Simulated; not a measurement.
A 20-atom cell of Sn₂S₃ from a materials database, 20 atoms and 184 valence electrons in a cell of about 475 Å³, was run 8 times, each time on 1 × NVIDIA H100 80GB HBM3 with 2 threads of AMD EPYC 7R13 Processor (Zen 3) (shared host).

| run | k mesh | irreducible k | cutoff (eV) | plane waves | bands | SCF iterations | wall time | peak host memory (GiB) |
| --- | --- | --- | --- | --- | --- | --- | --- | --- |
| relaxation, PBE-D3(BJ) | 4×6×2 | 24 | 420 | 8947 | 112 | 71 | 94 s | 1.4 |
| relaxation, r2SCAN+rVV10 | 4×6×2 | 24 | 500 | 12043 | 112 | 68 | ? | ? |
| bands, PBE | 4×8×2 | 30 | 420 | 9335 | 101 | 8 | ? | ? |
| single point, r2SCAN | 4×8×2 | 30 | 500 | 12043 | 101 | 8 | 12 s | 2 |
| single point, HSE06 | 2×4×2 | 12 | 420 | 9335 | 101 | 22 | ? | ? |
| single point, PBE+SOC | 4×8×2 | 30 | 420 | 9335 | 202 | 9 | 23 s | 2 |
| field response, r2SCAN | 2×6×2 | 16 | 500 | 12043 | 112 | 17 | ? | ? |
| single point, PBE0 | 2×4×2 | 12 | 420 | 9335 | 101 | 24 | 2.5 min | 4.2 |

(1) Estimate the missing times and memories.

## Answers

(1)

| run | wall time | peak host memory (GiB) |
| --- | --- | --- |
| field response, r2SCAN | 2.9 min | 11 |
| relaxation, r2SCAN+rVV10 | 75 s | 1.6 |
| bands, PBE | 24 s | 1.5 |
| single point, HSE06 | 3.1 min | 4.2 |

Only the levels marked +SOC include spin-orbit coupling.
